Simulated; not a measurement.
Wanted: the native input for a run.

```yaml
Task: Born charges and dielectric tensor
Functional: r2SCAN
Potentials_or_basis: built-in PAW
Cutoff: "500 eV (not typed: the program's choice for these potentials)"
k_mesh: 8 × 8 × 4
Occupations: fixed
Spin: no spin polarisation
```

GaP:

```
CELL_PARAMETERS angstrom
3.84172 0.00000 0.00000
-1.92086 3.32703 0.00000
0.00000 0.00000 6.33293
ATOMIC_POSITIONS crystal
Ga 0.33333 0.66667 0.00005
Ga 0.66667 0.33333 0.50005
P 0.33333 0.66667 0.37395
P 0.66667 0.33333 0.87395
```

Measurements of this composition are mostly on another form, of space group No. 216.

These files were run (other wordings do the same):

input.yaml

```yaml
crystal:
  lattice:
    - [3.8417188846, 0.0, 0.0]
    - [-1.9208594423, 3.3270261483, 0.0]
    - [0.0, 0.0, 6.33293273]
  atoms:
    - { symbol: Ga, position: [0.3333333333, 0.6666666667, 5.449e-05] }
    - { symbol: Ga, position: [0.6666666667, 0.3333333333, 0.50005449] }
    - { symbol: P, position: [0.3333333333, 0.6666666667, 0.37394551] }
    - { symbol: P, position: [0.6666666667, 0.3333333333, 0.87394551] }
hamiltonian:
  xc: r2scan
  pseudopotentials: { kind: paw }
kpoints:
  mp_grid: { grid: [8, 8, 4] }
scf:
  occupations: { method: fixed }
output:
  eigenvalues: true
dielectric:
  method: response
```

Potentials or basis: built-in PAW.

Launch:

```bash
$ dft run input.yaml --threads 2 --pin off --max-ram 5120MiB --backend cpu --events-out ev --progress --plain --runs-dir out
```

It gave:

```json
{
 "Band gap on the k mesh": "1.74 eV, direct",
 "Electronic dielectric tensor (diagonal)": "9.06, 9.06, 9.43",
 "Born charges (mean of the diagonal)": "Ga +2.09; P -2.09 e"
}
```

Wall time 3.3 min on 2 threads of Arm Neoverse V1 (shared host), peak memory 1.5 GiB.
